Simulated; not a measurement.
# TiRh3 (Pm-3m): reference runs

How does TiRh3 come out in PBEsol? The cell is run as given and disturbed.

All numbers are computed with an electronic-structure code; they aren't measurements. Logs are shortened: lines on timing, memory, paths and dates and some standing lists are left out, and cuts for length are marked.

## 1. Starting point

It takes space group Pm-3m (No. 221, cubic). Conventional cell: a = 3.822 Å, b = 3.822 Å, c = 3.822 Å, α = 90.00°, β = 90.00°, γ = 90.00°. Rh (site symmetry 4/mmm) has 8 Rh at 2.70 Å and 4 Ti at 2.70 Å as nearest neighbours. Around Ti (site symmetry m-3m) lie 12 Rh at 2.70 Å.

## 2. Single point, PBEsol

input.yaml

```yaml
crystal:
  lattice:
    - [3.822, 0.0, 0.0]
    - [0.0, 3.822, 0.0]
    - [0.0, 0.0, 3.822]
  atoms:
    - { symbol: Rh, position: [0.5, 0.5, 0.0] }
    - { symbol: Rh, position: [0.5, 0.0, 0.5] }
    - { symbol: Rh, position: [0.0, 0.5, 0.5] }
    - { symbol: Ti, position: [0.0, 0.0, 0.0] }
hamiltonian:
  xc: pbesol
  pseudopotentials: { kind: paw }
kpoints:
  mp_grid: { grid: [7, 7, 7] }
scf:
  occupations: { method: fermi_dirac, width: 0.05 }
output:
  forces: true
  stress: true
  eigenvalues: true
```

Potentials or basis: built-in PAW.

The run is started by

```bash
dft run input.yaml --threads 2 --pin off --max-ram 5632MiB --backend cpu --events-out ev --progress --plain --runs-dir out
```

Log:

```text
Warning: RAYON_NUM_THREADS=2 ignored (pool sized by the plan → 2); use --threads N
Engine: dft, x86_64-unknown-linux-gnu
Pseudopotentials: kind: paw
Pseudopotential: Rh, paw, valence charge 17, recommended cutoff 420 eV (normal), Rh.paw
Pseudopotential: Ti, paw, valence charge 12, recommended cutoff 420 eV (normal), Ti.paw
Functional definition: PBEsol
  exchange = pbesol_x
  correlation = pbesol_c
Crystal: 4 atoms, lattice volume = 55.831 Å³
Basis set: ecut = 420 eV, 1045 PW (Γ), exchange–correlation on 54×54×54 points (8 copies of the dense FFT grid, shifted against one another)
Bands: 38, of which v1, the nominal top of the filled ones, is band 32 counted from 1 (31 counted from 0)
Symmetry: 48 space group operations
Space group: Pm-3m (ITA 221), of the structure as read, at distance tolerance 3.8e-5 Å
k-points: 20 of 343
Non-local potential: Rh, projectors of the file, l = 0: 3, l = 1: 2, l = 2: 2, l = 3: 1
Non-local potential: Ti, projectors of the file, l = 0: 3, l = 1: 2, l = 2: 3, l = 3: 1
PAW form: soft (Blöchl's): semilocal exchange-correlation on the pseudo side does not see the compensation charge
PAW frozen core: Rh, regenerated for the run's functional, and the local potential with it (the file was generated under x = pbe(κ = 0.804, μ = 0.2195149727645171), c = pbe(β = 0.06672455060314922))
PAW frozen core: Ti, regenerated for the run's functional, and the local potential with it (the file was generated under x = pbe(κ = 0.804, μ = 0.2195149727645171), c = pbe(β = 0.06672455060314922))
PAW one-centre angular grid: Rh, 590 points (default); XC on 64 Gauss nodes
PAW one-centre angular grid: Ti, 590 points (default); XC on 64 Gauss nodes
Initial density: superposition of atomic densities (neutral atoms: chi_scale 0, normalization atom), corrected by the library's trained network
Initial wavefunctions: pseudopotential atomic-orbital guess
Functional: x = pbesol(κ = 0.804, μ = 0.12345679012345678), c = pbesol(β = 0.046)
SCF iter   1: F=—  HF=-21492.714697 eV  |F-HF|=—  |Δ(HF+E_count)|=         —  Δρ=1.57e-2  dr2=1.63e-1  ethr=1.77e-3  ⟨swp⟩=5.1  Hψ=2350  notcnv=0
preconditioner: auto → Kerker (q_TF=auto, 2.784 Å⁻¹)  [metal: Δε(μ)=0.030 eV  Ē_g=4.649 eV  σ=0.050 eV  W_gap=0.15  n_scr=18 (ndim 8)  ℏωp=27.7 eV  f_vac=0.000  D(μ)=3.69/eV (n_scr^D=32)]
SCF iter   2: F=—  HF=-21492.698917 eV  |F-HF|=—  |Δ(HF+E_count)|=   1.58e-2  Δρ=6.75e-3  dr2=3.33e-2  ethr=2.58e-4  ⟨swp⟩=2.0  Hψ=1028  notcnv=0  defer=17
SCF iter   3: F=—  HF=-21492.694749 eV  |F-HF|=—  |Δ(HF+E_count)|=   4.17e-3  Δρ=1.20e-3  dr2=8.80e-4  ethr=5.29e-5  ⟨swp⟩=2.1  Hψ=872  notcnv=0  defer=17
SCF iter   4: F=—  HF=-21492.694649 eV  |F-HF|=—  |Δ(HF+E_count)|=   9.92e-5  Δρ=2.20e-4  dr2=5.09e-5  ethr=1.40e-6  ⟨swp⟩=2.4  Hψ=1183  notcnv=0  defer=17
SCF iter   5: F=—  HF=-21492.694579 eV  |F-HF|=—  |Δ(HF+E_count)|=   7.07e-5  Δρ=5.69e-5  dr2=9.00e-7  ethr=8.08e-8  ⟨swp⟩=1.6  Hψ=774  notcnv=0  defer=17
SCF iter   6: F=-21492.694579 eV  HF=-21492.694579 eV  |F-HF|=2.38e-8  |Δ(HF+E_count)|=   1.09e-7  Δρ=1.15e-5  dr2=5.54e-8  ethr=1.59e-10  ⟨swp⟩=6.9  Hψ=2847  notcnv=0
SCF 1 converged in 6 iterations: F = -21492.694579 eV  dr2 = 5.54e-8
SCF converged after 6 iterations
Free energy (F): -21492.694579 eV
Harris-Foulkes:  -21492.694579 eV  (|F-HF|=2.38e-8)
Internal energy: -21492.661542 eV  (E = F + TS)
E sigma→0 (E₀):  -21492.678061 eV
Entropy (-TS):   -0.033036 eV (-8.259 meV/atom)
Fermi energy:    20.370747 eV
--- Per-component energies (eV) ---
  E_band       = -414.526850
  E_kinetic    = 1995.007241
  E_local      = -5579.857292  (includes V_loc(G=0)·N_el)
  E_nonlocal   = 1076.487720
  E_hartree    = 2018.474094
  E_xc         = -760.727541
  E_vxc        = -958.319236  (∫ρ·V_xc dr)
  E_paw        = -11593.421236  (= ΣΔE_a)
  E_vpaw       = -984.783318  (= ΣTr[D̂ρ^β])
  E_aug_tail   = 0.002588  (compensation charges beyond the density's cutoff)
  E_ewald      = -8649.595100
  E_core_change = 0.967983  (= ΣΔE_core)
  E_smearing   = -0.033036  (= −TS)
  E_closure    = 0.000000  (closes the sum)
  Σ components = -21492.694579   (vs F -21492.694579, Δ=0.00e0)
--- Forces (eV/Å), atoms counted from 1 ---
  atom   1  Rh    -0.00000000    -0.00000000     0.00000000
  atom   2  Rh     0.00000000    -0.00000000     0.00000000
  atom   3  Rh     0.00000000    -0.00000000    -0.00000000
  atom   4  Ti     0.00000000     0.00000000     0.00000000
  max |Σ_I F_I| component: 7.26e-29 eV/Å
--- Stress (GPa, compression-positive) ---
       -4.281025       0.000000      -0.000000
        0.000000      -4.281025       0.000000
        0.000000       0.000000      -4.281025
  P = ⅓ Tr σ = -4.2810 GPa (-42.810 kbar)
--- Band table (eV; the first three rows and the last of 20) ---
  k-point 0: bands = ["-57.9515", "-57.8443", "-57.8443", "-36.2846", "-26.0583", "-26.0583", "-26.0583", "-25.7675", "-25.7675", "-25.7675", "-25.5818", "-25.5818", "-25.5818", "-12.6283", "-12.6283", "-12.6283", "12.9875", "14.6113", "15.0107", "15.0107", "15.2799", "15.2799", "15.2799", "18.3177", "18.3177", "18.3177", "20.1886", "20.1886", "21.2277", "21.7005", "21.7005", "21.7005", "23.0736", "23.0736", "23.7312", "23.7312", "23.7312", "23.9610"]
  k-point 1: bands = ["-57.9468", "-57.8490", "-57.8443", "-36.2848", "-26.0448", "-26.0448", "-26.0359", "-25.7717", "-25.7717", "-25.7689", "-25.6062", "-25.5914", "-25.5914", "-12.6360", "-12.6300", "-12.6300", "13.2558", "14.7833", "15.1357", "15.2198", "15.3827", "15.4500", "15.4500", "18.1541", "18.4095", "18.4095", "19.9781", "20.2245", "20.8866", "20.8866", "21.0119", "21.7012", "22.5882", "22.9163", "22.9163", "22.9366", "23.3014", "23.7230"]
  k-point 2: bands = ["-57.9340", "-57.8617", "-57.8442", "-36.2853", "-26.0099", "-26.0099", "-25.9727", "-25.7856", "-25.7856", "-25.7720", "-25.6736", "-25.6131", "-25.6131", "-12.6532", "-12.6340", "-12.6340", "13.9967", "15.2288", "15.4370", "15.6661", "15.7817", "15.9490", "15.9490", "17.7371", "18.5651", "18.5651", "19.4366", "19.5989", "19.5989", "20.2144", "20.4948", "20.9027", "21.7026", "22.1594", "22.1594", "22.6367", "22.6498", "23.7063"]
  k-point 19: bands = ["-57.8830", "-57.8777", "-57.8777", "-36.2826", "-26.1835", "-26.0121", "-26.0114", "-26.0114", "-25.6223", "-25.6223", "-25.6132", "-25.5986", "-25.5986", "-12.6448", "-12.6417", "-12.6417", "15.0882", "15.1349", "15.2328", "15.2328", "17.5002", "17.5002", "17.6985", "18.0841", "18.3776", "18.3776", "18.8320", "18.8320", "20.2296", "20.2296", "20.5396", "21.0690", "21.2859", "22.0686", "22.0686", "22.8978", "22.8978", "23.5443"]
```

Run time: 1.3 s. Hardware: 2 threads of Intel Xeon Platinum 8375C at 2.90GHz (Ice Lake), shared host; peak memory 0.4 GiB.

Results:

| Property | Result |
| --- | --- |
| Free energy | -21492.6946 eV |
| Pressure | -4.3 GPa |
| Band gap on the k mesh | none (metal or under the smearing width) |

Caveat: the PAW data sets come from PBE, with cores solved anew for the run's functional, which leaves a small shift of forces and pressure.

## 3. Single point, PBEsol (atoms moved at random, drawn with an rms of 0.05 Å)

input.yaml

```yaml
crystal:
  lattice:
    - [3.822, 0.0, 0.0]
    - [0.0, 3.822, 0.0]
    - [0.0, 0.0, 3.822]
  atoms:
    - { symbol: Rh, position: [0.501162, 0.487362, 0.001749] }
    - { symbol: Rh, position: [0.496457, 0.00331, 0.49787] }
    - { symbol: Rh, position: [-0.007328, 0.494975, 0.503358] }
    - { symbol: Ti, position: [-0.002426, -0.002737, 0.004074] }
hamiltonian:
  xc: pbesol
  pseudopotentials: { kind: paw }
kpoints:
  mp_grid: { grid: [7, 7, 7] }
scf:
  occupations: { method: fermi_dirac, width: 0.05 }
output:
  forces: true
  stress: true
  eigenvalues: true
```

Potentials or basis: built-in PAW.

The run is started by

```bash
dft run input.yaml --threads 2 --pin off --max-ram 5632MiB --backend cpu --events-out ev --progress --plain --runs-dir out
```

Log:

```text
Warning: RAYON_NUM_THREADS=2 ignored (pool sized by the plan → 2); use --threads N
[... 7 set-up lines as earlier in the session ...]
Crystal: 4 atoms, lattice volume = 55.831 Å³
Basis set: ecut = 420 eV, 1045 PW (Γ), exchange–correlation on 54×54×54 points (8 copies of the dense FFT grid, shifted against one another)
Bands: 38, of which v1, the nominal top of the filled ones, is band 32 counted from 1 (31 counted from 0)
Symmetry: 1 space group operations
Space group: P1 (ITA 1), of the structure as read, at distance tolerance 3.8e-5 Å
k-points: 172 of 343 (time reversal used)
[... 10 set-up lines as earlier in the session ...]
SCF iter   1: F=—  HF=-21492.695896 eV  |F-HF|=—  |Δ(HF+E_count)|=         —  Δρ=1.58e-2  dr2=1.68e-1  ethr=1.77e-3  ⟨swp⟩=5.1  Hψ=20269  notcnv=0
preconditioner: auto → Kerker (q_TF=auto, 2.784 Å⁻¹)  [metal: Δε(μ)=0.006 eV  Ē_g=4.654 eV  σ=0.050 eV  W_gap=0.03  n_scr=18 (ndim 8)  ℏωp=27.7 eV  f_vac=0.000  D(μ)=3.65/eV (n_scr^D=32)]
SCF iter   2: F=—  HF=-21492.679471 eV  |F-HF|=—  |Δ(HF+E_count)|=   1.64e-2  Δρ=6.81e-3  dr2=3.44e-2  ethr=2.66e-4  ⟨swp⟩=2.0  Hψ=8762  notcnv=0  defer=154
SCF iter   3: F=—  HF=-21492.675219 eV  |F-HF|=—  |Δ(HF+E_count)|=   4.25e-3  Δρ=1.21e-3  dr2=9.13e-4  ethr=5.46e-5  ⟨swp⟩=2.2  Hψ=7934  notcnv=0  defer=154
SCF iter   4: F=—  HF=-21492.675118 eV  |F-HF|=—  |Δ(HF+E_count)|=   1.01e-4  Δρ=2.22e-4  dr2=5.19e-5  ethr=1.45e-6  ⟨swp⟩=2.4  Hψ=10528  notcnv=0  defer=154
SCF iter   5: F=—  HF=-21492.675059 eV  |F-HF|=—  |Δ(HF+E_count)|=   5.90e-5  Δρ=5.80e-5  dr2=9.02e-7  ethr=8.24e-8  ⟨swp⟩=1.7  Hψ=6701  notcnv=0  defer=154
SCF iter   6: F=-21492.675058 eV  HF=-21492.675058 eV  |F-HF|=1.67e-8  |Δ(HF+E_count)|=   1.10e-7  Δρ=1.12e-5  dr2=4.94e-8  ethr=1.59e-10  ⟨swp⟩=6.8  Hψ=24482  notcnv=0
SCF 1 converged in 6 iterations: F = -21492.675058 eV  dr2 = 4.94e-8
SCF converged after 6 iterations
Free energy (F): -21492.675058 eV
Harris-Foulkes:  -21492.675058 eV  (|F-HF|=1.67e-8)
Internal energy: -21492.642233 eV  (E = F + TS)
E sigma→0 (E₀):  -21492.658646 eV
Entropy (-TS):   -0.032826 eV (-8.206 meV/atom)
Fermi energy:    20.373394 eV
--- Per-component energies (eV) ---
  E_band       = -414.630138
  E_kinetic    = 1995.115917
  E_local      = -5584.049695  (includes V_loc(G=0)·N_el)
  E_nonlocal   = 1076.514614
  E_hartree    = 2020.481353
  E_xc         = -760.756550
  E_vxc        = -958.358053  (∫ρ·V_xc dr)
  E_paw        = -11593.437719  (= ΣΔE_a)
  E_vpaw       = -984.806147  (= ΣTr[D̂ρ^β])
  E_aug_tail   = 0.002589  (compensation charges beyond the density's cutoff)
  E_ewald      = -8647.480726
  E_core_change = 0.967983  (= ΣΔE_core)
  E_smearing   = -0.032826  (= −TS)
  E_closure    = -0.000000  (closes the sum)
  Σ components = -21492.675058   (vs F -21492.675058, Δ=0.00e0)
--- Forces (eV/Å), atoms counted from 1 ---
  atom   1  Rh    -0.21704950     0.42620415    -0.03843682
  atom   2  Rh    -0.03904261    -0.48410552     0.15484458
  atom   3  Rh     0.25172339     0.13532831    -0.05496485
  atom   4  Ti     0.00437097    -0.07743540    -0.06144576
  max |Σ_I F_I| component: 8.45e-6 eV/Å
--- Stress (GPa, compression-positive) ---
       -4.038028       0.022418      -0.025987
        0.022418      -4.051081      -0.161095
       -0.025987      -0.161095      -3.970168
  P = ⅓ Tr σ = -4.0198 GPa (-40.198 kbar)
--- Band table (eV; the first three rows and the last of 172) ---
  k-point 0: bands = ["-57.9546", "-57.8474", "-57.8450", "-36.2802", "-26.0662", "-26.0622", "-26.0598", "-25.7704", "-25.7688", "-25.7684", "-25.5846", "-25.5838", "-25.5821", "-12.6250", "-12.6242", "-12.6237", "12.9888", "14.6074", "15.0077", "15.0116", "15.2730", "15.2775", "15.2809", "18.3113", "18.3151", "18.3219", "20.1771", "20.1834", "21.2221", "21.6867", "21.6969", "21.6989", "23.0667", "23.0733", "23.7302", "23.7312", "23.7334", "23.9660"]
  k-point 1: bands = ["-57.9497", "-57.8522", "-57.8450", "-36.2804", "-26.0514", "-26.0468", "-26.0411", "-25.7816", "-25.7740", "-25.7624", "-25.6102", "-25.5918", "-25.5913", "-12.6316", "-12.6267", "-12.6257", "13.2572", "14.7776", "15.1354", "15.2146", "15.3791", "15.4475", "15.4521", "18.1462", "18.4052", "18.4164", "19.9542", "20.2172", "20.8596", "20.8913", "21.0424", "21.6977", "22.5877", "22.9016", "22.9179", "22.9525", "23.3100", "23.7233"]
  k-point 2: bands = ["-57.9366", "-57.8652", "-57.8449", "-36.2809", "-26.0169", "-26.0116", "-25.9790", "-25.8012", "-25.7883", "-25.7601", "-25.6772", "-25.6130", "-25.6118", "-12.6488", "-12.6307", "-12.6297", "13.9982", "15.2203", "15.4365", "15.6606", "15.7667", "15.9475", "15.9618", "17.7303", "18.5554", "18.5708", "19.3380", "19.5928", "19.6854", "20.2227", "20.4919", "20.9085", "21.6941", "22.1613", "22.1687", "22.6390", "22.6560", "23.7072"]
  k-point 171: bands = ["-57.9164", "-57.8765", "-57.8535", "-36.2810", "-26.0314", "-25.9241", "-25.9138", "-25.8737", "-25.8195", "-25.7422", "-25.7063", "-25.6378", "-25.6238", "-12.6589", "-12.6406", "-12.6337", "15.1882", "15.8475", "16.0028", "16.3588", "16.5049", "16.5547", "16.9958", "17.3828", "17.6610", "17.8238", "18.5253", "18.9346", "19.1043", "19.5184", "19.8197", "20.1798", "21.1030", "21.8325", "22.1101", "22.4564", "22.4859", "23.1662"]
```

Wall time 13 s (2 threads of Intel Xeon Platinum 8375C at 2.90GHz (Ice Lake), shared host); peak memory 0.57 GiB.

What came out:

```yaml
Free_energy: -21492.6751 eV
Pressure: -4.0 GPa
Largest_force: 0.510 eV/Å
Band_gap_on_the_k_mesh: none (metal or under the smearing width)
```

Forces in eV/Å, atoms in the order of the input:
```
Rh  -0.217  0.426 -0.038
Rh  -0.039 -0.484  0.155
Rh   0.252  0.135 -0.055
Ti   0.004 -0.077 -0.061
```

Caveat: the PAW data sets come from PBE, with cores solved anew for the run's functional, which leaves a small shift of forces and pressure.
